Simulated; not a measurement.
**LaGaO3 (R-3c): equation of state and elastic constants**

One table from this session's results is given with a row withheld; the runs are named, their logs left out.

Method: DFT PBE, scalar-relativistic, plane waves, PAW.

### The structure to begin with

The structure is trigonal, space group R-3c (No. 167). The conventional cell has a = 5.595 Å, b = 5.595 Å, c = 13.461 Å, α = 90.00°, β = 90.00°, γ = 120.00°. Around La (site symmetry 32) lie 3 O at 2.41 Å. Around Ga (site symmetry -3) lie 6 O at 2.00 Å. Around O (site symmetry 2) lie 2 Ga at 2.00 Å and 1 La at 2.41 Å.

As a file:

```xyz
10
Lattice="2.7975 1.6151 4.4870 -2.7975 1.6151 4.4870 0.0000 -3.2302 4.4870" Properties=species:S:1:pos:R:3 pbc="T T T"
La    0.0000    0.0000    3.3653
La    0.0000    0.0000   10.0958
Ga    0.0000    0.0000    0.0000
Ga    0.0000    0.0000    6.7305
O     0.3851    1.6151    7.8523
O    -1.5913   -0.4740    7.8523
O     1.2062   -1.1411    7.8523
O    -0.3851   -1.6151    5.6088
O     1.5913    0.4740    5.6088
O    -1.2062    1.1411    5.6088
```

An earlier run at PBE left this cell at 12.164 Å³/atom and 0.00 GPa (6×6×6 mesh).

Volume factors to run: 0.980, 1.020, 0.960, 1.040, 1.070, 1.100, 0.945.

The first run:

Contents of input.yaml:

```yaml
crystal:
  lattice:
    - [2.7786816931, 1.6042726235, 4.4569071197]
    - [-2.7786816931, 1.6042726235, 4.4569071197]
    - [0.0, -3.208545247, 4.4569071197]
  atoms:
    - { symbol: La, position: [0.25, 0.25, 0.25] }
    - { symbol: La, position: [0.75, 0.75, 0.75] }
    - { symbol: Ga, position: [0.0, 0.0, 0.0] }
    - { symbol: Ga, position: [0.5, 0.5, 0.5] }
    - { symbol: O, position: [0.8188359655, 0.6811640345, 0.25] }
    - { symbol: O, position: [0.25, 0.8188359655, 0.6811640345] }
    - { symbol: O, position: [0.6811640345, 0.25, 0.8188359655] }
    - { symbol: O, position: [0.1811640345, 0.3188359655, 0.75] }
    - { symbol: O, position: [0.75, 0.1811640345, 0.3188359655] }
    - { symbol: O, position: [0.3188359655, 0.75, 0.1811640345] }
basis:
  ecutwfc: 420
  ecutrho_ratio: 4
kpoints:
  mp_grid: { grid: [6, 6, 6] }
hamiltonian:
  xc: pbe
scf:
  occupations: { method: gaussian, width: 0.05 }
output:
  forces: true
  stress: true
  eigenvalues: true
relax:
  f_tol: 0.01
  max_steps: 40
  cell: { stress_tol: 0.1, fix: [volume] }
```

The run is started by

```console
dft run input.yaml --threads 4 --pin off --max-ram 8192MiB --backend cpu --events-out ev --progress --plain --runs-dir out
```

Steps of the session up to this table: Volume × 0.980; At 1.020 of the relaxed volume; At 0.960 of the relaxed volume; Scaling the volume by 1.040; Scaling the volume by 1.070; Volume × 1.100; Scaling the volume by 0.945.

One of the session's tables, all rows but one given; the rest of the session is left out.

It belongs to the step «Energy and pressure against volume». 

| volume (Å³/atom) | energy (meV/atom) | pressure (GPa) | gap (eV) |
| --- | --- | --- | --- |
| 11.495 | 20.68 | 10.44 | 3.95 |
| 11.677 | 10.61 | 7.27 | 3.78 |
| 11.921 | 2.57 | 3.43 | 3.56 |
| 12.164 | 0.00 | 0.00 | 3.36 |
| 12.407 | 2.34 | -3.03 | 3.16 |
| 12.651 | 9.09 | -5.78 | 2.97 |
| 13.015 | ? | ? | ? |
| 13.380 | 50.99 | -12.25 | 2.46 |

**Question.** Estimate the row for volume (Å³/atom) = 13.015.

Worked estimate for «energy (meV/atom)». A straight line through the neighbours (12.651, 9.09) and (13.380, 50.99) gives 9.09 + (50.99 − 9.09) × (13.015 − 12.651) / (13.380 − 12.651) = 30.01; a parabola fitted to 3 rows on both sides gives 25.94.

The run gave: energy (meV/atom): 26.36; pressure (GPa): -9.31; gap (eV): 2.71. In «energy (meV/atom)» the line misses by +3.65 and the parabola by -0.42.

To keep in mind: Warnings in the runs' records: elastic relaxation far from harmonic.

Wall times with 10 atoms in the input, where recorded: PBE fixed-volume relaxation (7 runs), 15 to 23 s each; PBE single point, 23 s; PBE elastic-constant run, 7.2 min. They ran on 4 threads of Arm Neoverse V1. This isn't a like-for-like benchmark. The hosts were shared, so the times are rough. The program was a development build.
